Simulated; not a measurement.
Cell and atoms are relaxed with the symmetry kept. Start:

```cif
data_structure
_symmetry_space_group_name_H-M 'P-31c'
_symmetry_Int_Tables_number 163
_cell_length_a 5.9558
_cell_length_b 5.9558
_cell_length_c 11.7401
_cell_angle_alpha 90.000
_cell_angle_beta 90.000
_cell_angle_gamma 120.000
_cell_volume 360.65
loop_
_atom_site_label
_atom_site_type_symbol
_atom_site_symmetry_multiplicity
_atom_site_Wyckoff_symbol
_atom_site_fract_x
_atom_site_fract_y
_atom_site_fract_z
_atom_site_occupancy
Ti1 Ti 2 a 0.00000 0.00000 0.75000 1
Ti2 Ti 2 c 0.66667 0.33333 0.75000 1
Cl1 Cl 12 i 0.99118 0.32469 0.63036 1
```

These are results of an electronic-structure code, DFT PBE, scalar-relativistic, plane waves, PAW, not measurements.

Cutoff 420 eV; k points 6×6×4 on the computed 16-atom cell (Γ-centred); Gaussian smearing, width 0.10 eV; collinear spin from starting moments 0.84 0.84 0.83 0.83 0 0 0 0 0 0 0 0 0 0 0 0 μB.

Problem. What does it relax to?

Solution. The volume rises by 4.89 Å³/atom to 27.43 Å³/atom, and the energy falls by 19.4 meV/atom. The cell ends with a moment of 4.00 μB (only this magnetic start was tried). Final structure:
```cif
data_structure
_symmetry_space_group_name_H-M 'P-31c'
_symmetry_Int_Tables_number 163
_cell_length_a 6.1189
_cell_length_b 6.1189
_cell_length_c 13.5370
_cell_angle_alpha 90.000
_cell_angle_beta 90.000
_cell_angle_gamma 120.000
_cell_volume 438.93
loop_
_atom_site_label
_atom_site_type_symbol
_atom_site_symmetry_multiplicity
_atom_site_Wyckoff_symbol
_atom_site_fract_x
_atom_site_fract_y
_atom_site_fract_z
_atom_site_occupancy
Ti1 Ti 2 a 0.00000 0.00000 0.75000 1
Ti2 Ti 2 c 0.66667 0.33333 0.75000 1
Cl1 Cl 12 i 0.98001 0.31336 0.64639 1
```

The cell holds layers, and where no dispersion correction was added their binding is poorly described.

Cost: 1 run of about 48 core-minutes, on Intel Xeon Processor @ 2.50GHz (Skylake/Cascade Lake) (shared hosts).